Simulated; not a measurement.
# HfB2 (P6/mmm) in the unnamed code: further runs

Aim: see how the results for HfB2 move with the level of theory and the settings. Levels: LDA+U, r2SCAN+D4+U, BLYP. Tasks: relaxation of cell and atoms, single point, electron localisation function, atomic charges.

All numbers are computed with the unnamed code; they aren't measurements. Logs are shortened: lines on timing, memory, paths and dates and some standing lists are left out, and cuts for length are marked.

**1. The structure**

It takes space group P6/mmm (No. 191, hexagonal). Conventional cell: a = 3.140 Å, b = 3.140 Å, c = 3.480 Å, α = 90.00°, β = 90.00°, γ = 120.00°. Hf (site symmetry 6/mmm) has 12 B at 2.51 Å as nearest neighbours. B (site symmetry -6m2) has 3 B at 1.81 Å as nearest neighbours.

**2. Relaxation of cell and atoms, LDA+U**

Input file input.yaml:

```yaml
crystal:
  lattice:
    - [3.14, 0.0, 0.0]
    - [-1.57, 2.7193197679, 0.0]
    - [0.0, 0.0, 3.48]
  atoms:
    - { symbol: Hf, position: [0.0, 0.0, 0.0] }
    - { symbol: B, position: [0.6666666667, 0.3333333333, 0.5] }
    - { symbol: B, position: [0.3333333333, 0.6666666667, 0.5] }
hamiltonian:
  xc: lda
  pseudopotentials: { kind: paw, xc_functional: lda, accuracy: standard }
  hubbard:
    sites: [{ species: Hf, l: d, u_eff: 7.0 }]
    projectors: all-electron-ortho-atomic
    double_counting: fll
kpoints:
  mp_grid: { grid: [10, 10, 8] }
scf:
  occupations: { method: methfessel_paxton, width: 0.1 }
  eigensolver: { kind: davidson }
output:
  forces: true
  stress: true
relax:
  f_tol: 0.01
  max_steps: 40
  cell: { stress_tol: 0.05 }
```

Potentials or basis: JTH PAW LDA.

On the command line:

```sh
> dft run input.yaml --threads 2 --pin off --max-ram 5120MiB --backend cpu --events-out ev --progress --plain --runs-dir out
```

Output:

```text
Warning: the checks of this Hf dataset prove no rule for summing its radial tables, as where they were carried onto another mesh than they were made on, and Gregory's rule is taken, under which a leading mesh point left out moves its sums only by what lay on the interval it spanned. That does not make them correct, and they differ from Quantum ESPRESSO's on this file; a re-export a fraction of a mesh step off can move them. hamiltonian.pseudopotentials.radial_quadrature: simpson_from_first_knot sums it by `pw.x`'s rule; on a PAW file no value gives `pw.x`'s numbers. What more to know: hamiltonian.pseudopotentials.radial_quadrature, in the input reference
Warning: the checks of this B dataset prove no rule for summing its radial tables, as where they were carried onto another mesh than they were made on, and Gregory's rule is taken, under which a leading mesh point left out moves its sums only by what lay on the interval it spanned. That does not make them correct, and they differ from Quantum ESPRESSO's on this file; a re-export a fraction of a mesh step off can move them. hamiltonian.pseudopotentials.radial_quadrature: simpson_from_first_knot sums it by `pw.x`'s rule; on a PAW file no value gives `pw.x`'s numbers. What more to know: hamiltonian.pseudopotentials.radial_quadrature, in the input reference
Warning: RAYON_NUM_THREADS=2 ignored (pool sized by the plan → 2); use --threads N
Hf: projections on atomic orbitals take those of the free atom [Kr 4d10 4f14] 5s2 5p6 5d2 6s2 6p0, of charge +0.00 (hamiltonian.pseudopotentials.projection_atoms); the dataset's partial waves leave at most 2.8e-5 of an orbital's norm unspanned inside its sphere
B: projections on atomic orbitals take those of the free atom [He] 2s2 2p1, of charge +0.00 (hamiltonian.pseudopotentials.projection_atoms); the dataset's partial waves leave at most 3.4e-5 of an orbital's norm unspanned inside its sphere
Engine: dft, x86_64-unknown-linux-gnu
Pseudopotentials: kind: paw
Pseudopotential: Hf, paw, valence charge 12, recommended cutoff 1230 eV (normal), Hf.paw
Pseudopotential: B, paw, valence charge 3, recommended cutoff 630 eV (normal), B.paw
Functional definition: SPW92
  exchange = slater_x
  correlation = pw_c
davidson cushion auto → off  (block headroom 4 ≥ Hubbard manifold empty extent 4; pin scf.eigensolver.cushion to override)
Crystal: 3 atoms, lattice volume = 29.715 Å³
Basis set: ecut = 1230 eV, 2893 PW (Γ)
Bands: 13, of which v1, the nominal top of the filled ones, is band 9 counted from 1 (8 counted from 0)
Symmetry: 24 space group operations
Space group: P6/mmm (ITA 191), of the structure as read, at distance tolerance 3.1e-5 Å
k-points: 70 of 800
Non-local potential: Hf, projectors of the file, l = 0: 2, l = 1: 2, l = 2: 2
Non-local potential: B, projectors of the file, l = 0: 2, l = 1: 2
PAW form: compensated (Kresse and Joubert's): semilocal exchange-correlation on the pseudo side sees the compensation charge
PAW one-centre angular grid: Hf, 590 points (default); XC on 64 Gauss nodes
PAW one-centre angular grid: B, 110 points (default); XC on 64 Gauss nodes
Initial density: superposition of atomic densities (chi_scale 0.1, normalization cell, long waves kept (reshape's long-wave potential 0.00 eV rms))
Initial wavefunctions: pseudopotential atomic-orbital guess
Functional: x = slater, c = lda
iter 1 solved again at ethr=2.82e-2 eV; its pass at ethr=1.00e-1 eV (dr2=5.07e0 eV) is discarded
SCF iter   1: F=—  HF=-9523.951782 eV  |F-HF|=—  |Δ(HF+E_count)|=         —  Δρ=9.26e-2  dr2=5.06e0  ethr=2.82e-2  ⟨swp⟩=2.0  Hψ=5458  notcnv=0
preconditioner: auto → none  [metal: Δε(μ)=0.048 eV  Ē_g=10.897 eV  σ=0.100 eV  W_gap=0.37  n_scr=8 (ndim 8)  ℏωp=21.5 eV  f_vac=0.000  D(μ)=1.06/eV (n_scr^D=8)  sad-step TF]
SCF iter   2: F=—  HF=-9522.654891 eV  |F-HF|=—  |Δ(HF+E_count)|=    1.30e0  S|Δr|=    0.00e0  Δρ=4.85e-2  dr2=1.38e0  ethr=2.81e-2  ⟨swp⟩=3.1  Hψ=1989  notcnv=0  defer=4
iter 3 solved again at ethr=2.51e-4 eV; its pass at ethr=7.68e-3 eV (dr2=4.53e-2 eV) is discarded
SCF iter   3: F=—  HF=-9522.368048 eV  |F-HF|=—  |Δ(HF+E_count)|=   2.87e-1  S|Δr|=    0.00e0  Δρ=9.43e-3  dr2=4.37e-2  ethr=2.51e-4  ⟨swp⟩=3.1  Hψ=4700  notcnv=0  defer=8
SCF iter   4: F=—  HF=-9522.369838 eV  |F-HF|=—  |Δ(HF+E_count)|=   1.79e-3  S|Δr|=    0.00e0  Δρ=1.98e-3  dr2=1.04e-3  ethr=2.43e-4  ⟨swp⟩=3.9  Hψ=2511  notcnv=0  defer=11
SCF iter   5: F=—  HF=-9522.369721 eV  |F-HF|=—  |Δ(HF+E_count)|=   1.17e-4  S|Δr|=    0.00e0  Δρ=4.79e-4  dr2=5.61e-5  ethr=5.76e-6  ⟨swp⟩=3.4  Hψ=1996  notcnv=0  defer=3
SCF iter   6: F=—  HF=-9522.369832 eV  |F-HF|=—  |Δ(HF+E_count)|=   1.10e-4  S|Δr|=    0.00e0  Δρ=1.13e-4  dr2=4.52e-6  ethr=3.12e-7  ⟨swp⟩=3.2  Hψ=1858  notcnv=0  defer=3
SCF iter   7: F=—  HF=-9522.369831 eV  |F-HF|=—  |Δ(HF+E_count)|=   1.40e-7  S|Δr|=    0.00e0  Δρ=1.91e-5  dr2=1.90e-7  ethr=2.51e-8  ⟨swp⟩=4.0  Hψ=2155  notcnv=0  defer=2
SCF iter   8: F=-9522.369831 eV  HF=-9522.369831 eV  |F-HF|=3.18e-10  |Δ(HF+E_count)|=   3.93e-8  S|Δr|=    0.00e0  Δρ=1.72e-6  dr2=1.15e-9  ethr=1.05e-9  ⟨swp⟩=3.8  Hψ=2166  notcnv=0  defer=1
SCF 1 converged in 8 iterations: F = -9522.369831 eV  dr2 = 1.15e-9
  Residual-converged pass: ⟨swp⟩=3.8  Hψ=2547  notcnv=0  max |occ|·‖R‖ = 6.6e-6 eV (tolerance 6.7e-6 eV)  dr2=8.17e-10  dr2_onsite=6.55e-10  max |Δocc| = 4.6e-10
[... 35 lines left out ...]
iter 3 solved again at ethr=6.81e-11 eV; its pass at ethr=1.43e-9 eV (dr2=1.23e-8 eV) is discarded
SCF iter   3: F=—  HF=-9522.380289 eV  |F-HF|=—  |Δ(HF+E_count)|=   7.72e-8  S|Δr|=    0.00e0  Δρ=8.28e-6  dr2=1.17e-8  ethr=6.81e-11  ⟨swp⟩=3.0  Hψ=3543  notcnv=0
SCF iter   4: F=-9522.380289 eV  HF=-9522.380289 eV  |F-HF|=1.07e-9  |Δ(HF+E_count)|=   1.26e-7  S|Δr|=    0.00e0  Δρ=1.21e-6  dr2=2.21e-10  ethr=6.51e-11  ⟨swp⟩=4.1  Hψ=2313  notcnv=0
SCF 4 converged in 4 iterations: F = -9522.380289 eV  dr2 = 2.21e-10
  Residual-converged pass: ⟨swp⟩=3.0  Hψ=2083  notcnv=0  max |occ|·‖R‖ = 5.4e-6 eV (tolerance 5.4e-6 eV)  dr2=2.22e-10  dr2_onsite=1.33e-9  max |Δocc| = 1.0e-11
relax step   4: F+E_penalty+E_count = -9522.38028924 eV  Δ(F+E_penalty+E_count) = -1.026e-5 eV  max|allowed force component| = 2.220e-16 eV/Å  Δτ_max = 0.0000 Å  P = -0.010 GPa  Ω = 29.468 Å³  energy of the carried Pulay correction = +3.861e-5 eV  (4 SCF iters, dr2 threshold 6.61e-8 eV, accepted)
Initial wavefunctions: pseudopotential atomic-orbital guess (no wavefunctions were taken with the density)
iter 1 solved again at ethr=8.76e-7 eV; its pass at ethr=1.00e-1 eV (dr2=1.58e-4 eV) is discarded
SCF iter   1: F=—  HF=-9522.380250 eV  |F-HF|=—  |Δ(HF+E_count)|=         —  Δρ=1.35e-5  dr2=1.40e-8  ethr=8.76e-7  ⟨swp⟩=9.6  Hψ=9116  notcnv=0  reapply=11
eigensolver tolerance schedule: the retry pair's looser diagonalisation over-reported the residual by 11274.75 of it (diagonalisation noise at 0.11 of the residual, at the tolerance the schedule requests for it); recorded, not acted on — ethr = c·dr2/N_el stays at c = 1.0e-1
preconditioner: auto → none  [insulator: Δε(μ)=0.169 eV  Ē_g=9.845 eV  σ=0.100 eV  W_gap=0.61  n_scr=8 (ndim 8)  ℏωp=21.6 eV  f_vac=0.000  D(μ)=0.43/eV (n_scr^D=0)  ε∞_Penn≈5.8]
SCF iter   2: F=—  HF=-9522.380250 eV  |F-HF|=—  |Δ(HF+E_count)|=   2.77e-7  S|Δr|=    0.00e0  Δρ=7.95e-6  dr2=1.51e-8  ethr=7.77e-11  ⟨swp⟩=5.9  Hψ=3351  notcnv=0
SCF iter   3: F=—  HF=-9522.380250 eV  |F-HF|=—  |Δ(HF+E_count)|=   3.82e-9  S|Δr|=    0.00e0  Δρ=5.76e-6  dr2=2.66e-9  ethr=7.77e-11  ⟨swp⟩=2.8  Hψ=1612  notcnv=0
iter 4 solved again at ethr=1.11e-12 eV; its pass at ethr=1.48e-11 eV (dr2=1.99e-10 eV) is discarded
SCF iter   4: F=—  HF=-9522.380250 eV  |F-HF|=—  |Δ(HF+E_count)|=   1.34e-9  S|Δr|=    0.00e0  Δρ=1.34e-6  dr2=1.92e-10  ethr=1.11e-12  ⟨swp⟩=2.9  Hψ=3624  notcnv=0
SCF iter   5: F=—  HF=-9522.380250 eV  |F-HF|=—  |Δ(HF+E_count)|=  1.71e-10  S|Δr|=    0.00e0  Δρ=7.90e-7  dr2=2.00e-10  ethr=1.07e-12  ⟨swp⟩=2.7  Hψ=1595  notcnv=0
SCF iter   6: F=—  HF=-9522.380250 eV  |F-HF|=—  |Δ(HF+E_count)|=  5.64e-11  S|Δr|=    0.00e0  Δρ=4.65e-7  dr2=6.18e-11  ethr=1.07e-12  ⟨swp⟩=2.2  Hψ=1554  notcnv=0
SCF iter   7: F=-9522.380250 eV  HF=-9522.380250 eV  |F-HF|=9.09e-12  |Δ(HF+E_count)|=  1.46e-11  S|Δr|=    0.00e0  Δρ=1.73e-7  dr2=9.00e-12  ethr=1.00e-12  ⟨swp⟩=2.0  Hψ=1543  notcnv=0
SCF 5 converged in 7 iterations: F = -9522.380250 eV  dr2 = 9.00e-12
  Residual-converged pass: ⟨swp⟩=5.3  Hψ=3351  notcnv=0  max |occ|·‖R‖ = 9.9e-9 eV (tolerance 1.0e-8 eV)  dr2=6.25e-12  dr2_onsite=7.33e-13  max |Δocc| = 1.7e-12
relax step   5: F+E_penalty+E_count = -9522.38024978 eV  Δ(F+E_penalty+E_count) = +3.946e-5 eV  max|allowed force component| = 2.220e-16 eV/Å  Δτ_max = 0.0000 Å  P = -0.011 GPa  Ω = 29.468 Å³  stress off target by 1.33e-2 GPa  SCF on the basis re-selected at this cell (its energy is not comparable with the rows above)  (7 SCF iters)
basis re-selected at this cell: Δ(F+E_penalty+E_count) = +3.946e-5 eV, ΔP = -0.001 GPa vs the last step (what re-selecting the basis moved, of the pressure what is left beyond the Pulay correction that the steps carried, after the strain that the cell walked since its last selection, with what the two solves' SCF thresholds leave and, on support functions, any second-order correction that the steps lacked; it is no measure of the basis error at this ecutwfc). The dense FFT grid was sized anew with the basis: this SCF ran on 40×40×45 points, the steps before it on 45×45×45, so part of this shift can come from that change (see relax.cell in the input reference). This SCF's stress stands 1.33e-2 GPa from its target on what of the cell is left free (relax.cell.stress_tol is 5.00e-2 GPa) and its largest allowed force component is 2.22e-16 eV/Å (relax.f_tol is 1.00e-2 eV/Å): within both
SCF converged after 7 iterations
Stability not checked: this state was not tested for a lower state beside it, because cold or Methfessel-Paxton smearing, or corrected tetrahedra, fill the levels in a way that the test cannot read (fill_not_monotonic; see scf.lower_state_search)
Free energy (F): -9522.380250 eV
Harris-Foulkes:  -9522.380250 eV  (|F-HF|=9.09e-12)
Internal energy: -9522.380089 eV  (E = F + TS)
E sigma→0 (E₀):  -9522.380210 eV
Entropy (-TS):   -0.000161 eV (-0.054 meV/atom)
Fermi energy:    17.581600 eV
--- Per-component energies (eV) ---
  E_band       = -60.796923
  E_kinetic    = 244.315211
  E_local      = 267.849445  (includes V_loc(G=0)·N_el)
  E_nonlocal   = -541.848873
  E_hartree    = 150.860869
  E_xc         = -426.058964
  E_vxc        = -323.626892  (∫ρ·V_xc dr)
  E_hubbard    = 7.002597  (on-site DFT+U / exact-exchange correction)
  E_vhub       = 4.277250  (the Hubbard potential's part of the band-sum identity)
  E_paw        = -7891.726777  (= ΣΔE_a)
  E_vpaw       = -13.484883  (= ΣTr[D̂ρ^β])
  E_aug_tail   = 0.000053  (compensation charges beyond the density's cutoff)
  E_ewald      = -1332.773649
  E_smearing   = -0.000161  (= −TS)
  E_closure    = 0.000000  (closes the sum)
  Σ components = -9522.380250   (vs F -9522.380250, Δ=0.00e0)
--- Forces (eV/Å), atoms counted from 1 ---
  atom   1  Hf     0.00000000    -0.00000000     0.00000000
  atom   2  B     -0.00000000     0.00000000     0.00000000
  atom   3  B      0.00000000    -0.00000000     0.00000000
  max |Σ_I F_I| component: 1.31e-30 eV/Å
--- Stress (GPa, compression-positive) ---
       -0.013251       0.000000      -0.000000
        0.000000      -0.013251      -0.000000
       -0.000000      -0.000000      -0.005675
  P = ⅓ Tr σ = -0.0107 GPa (-0.107 kbar)
Occupation matrices written to <dir>
--- Relaxed structure (4 steps of the walk, 4 accepted, 1 SCFs on fresh bases) ---
  F+E_penalty+E_count = -9522.38024978 eV   max|allowed force component| = 2.220e-16 eV/Å   (the final SCF, on the basis selected at the relaxed cell)
  cell:  # Å, volume = 29.4676 Å³
    - [3.111344622505195, 0.0, 0.0]
    - [-1.5556723112525974, 2.694503483017603, 0.0]
    - [0.0, 0.0, 3.5149350352000357]
  atoms:
    - { symbol: Hf, position: [-3.2387822323116206e-35, 4.426497499318807e-35, 0.0] }
    - { symbol: B, position: [0.6666666666666667, 0.3333333333333334, 0.5] }
    - { symbol: B, position: [0.3333333333333334, 0.6666666666666669, 0.5] }
```

Run time: 17 s. Hardware: 2 threads of Intel Xeon 6975P-C (Granite Rapids), shared host; peak memory 0.59 GiB.

What came out:

* Free energy: -9522.3802 eV
* Relaxed volume: 9.82 Å³/atom
* Relaxed cell: a = 3.111 Å, b = 3.111 Å, c = 3.515 Å, α = 90.00°, β = 90.00°, γ = 120.00°
* Space group after relaxing (to 0.05 Å): P6/mmm (No. 191)
* Energy gained by relaxing: 3.5 meV/atom
* Ionic steps: 5
* Pressure after relaxing: 0.0 GPa

Step by step:
| step | energy change (eV) | largest force (eV/Å) | volume (Å³) |
| --- | --- | --- | --- |
| 1 | 0.0000 | 0.0000 | 29.71 |
| 2 | -0.0094 | 0.0000 | 29.57 |
| 3 | -0.0104 | 0.0000 | 29.48 |
| 4 | -0.0105 | 0.0000 | 29.47 |
| 5 | -0.0104 | 0.0000 | 29.47 |

Final structure:
```cif
data_structure
_symmetry_space_group_name_H-M 'P 1'
_symmetry_Int_Tables_number 1
_cell_length_a 3.1113
_cell_length_b 3.1113
_cell_length_c 3.5149
_cell_angle_alpha 90.000
_cell_angle_beta 90.000
_cell_angle_gamma 120.000
_cell_volume 29.47
loop_
_atom_site_label
_atom_site_type_symbol
_atom_site_fract_x
_atom_site_fract_y
_atom_site_fract_z
_atom_site_occupancy
Hf1 Hf 0.00000 0.00000 0.00000 1
B1 B 0.66667 0.33333 0.50000 1
B2 B 0.33333 0.66667 0.50000 1
```

Eigenvalues of the final occupation matrices:
| site | spin | trace | eigenvalues |
| --- | --- | --- | --- |
| site 1 | 1 | 1.39 | 0.25 0.26 0.26 0.31 0.31 |

Caveat: the plane-wave basis is chosen anew once the cell has moved, so the energies of steps on either side of that aren't comparable; the U is typed as a test and isn't derived for this compound. LDA usually gives volumes a few per cent too small.

(Part 1 of 2 ends here.)
